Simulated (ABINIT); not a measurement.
The system is HgS.

```
Hg S
1.0
     0.00000    2.92585    2.92585
     2.92585    0.00000    2.92585
     2.92585    2.92585    0.00000
Hg S
1 1
Cartesian
  0.0000 0.0000 0.0000
  4.3888 4.3888 4.3888
```

Measurements of this composition are mostly on another form, of space group No. 152.

Base run:

```yaml
Program: ABINIT 10.8.3 (patched build)
Functional: revPBE
Potentials_or_basis: JTH PAW PBE v2.0
Cutoff: 653 eV
k_mesh: 8 × 8 × 8
Occupations: fermi-dirac, width 0.05 eV
Spin: no spin polarisation
```

Its results: band gap on the k mesh none (metal or under the smearing width); pressure 6.0 GPa.

Problem. After a change of settings the same cell gave: band gap on the k mesh none (metal or under the smearing width); pressure 8.6 GPa. Which change was it?
A. functional from revPBE to RPBE
B. functional from revPBE to WC
C. functional from revPBE to BLYP
D. functional from revPBE to AM05

Solution. C.

Caveats: the PAW data sets were made with another functional, which shifts forces and pressure a little; spin-orbit coupling is left out, which moves the levels of the heavy elements.

Runs at the PBE level aren't shown here.

Time and hardware: 10 timed runs behind this (inputs of 2 atoms) took 2.9 to 11 min of wall time each (median 3.1 min), on one thread of Intel Xeon Platinum 8375C (Ice Lake). For example: RPBE band structure, 2.9 min; revPBE band structure, 3.1 min. The times give a sense of scale, and aren't a controlled comparison. The hosts were shared with other jobs.
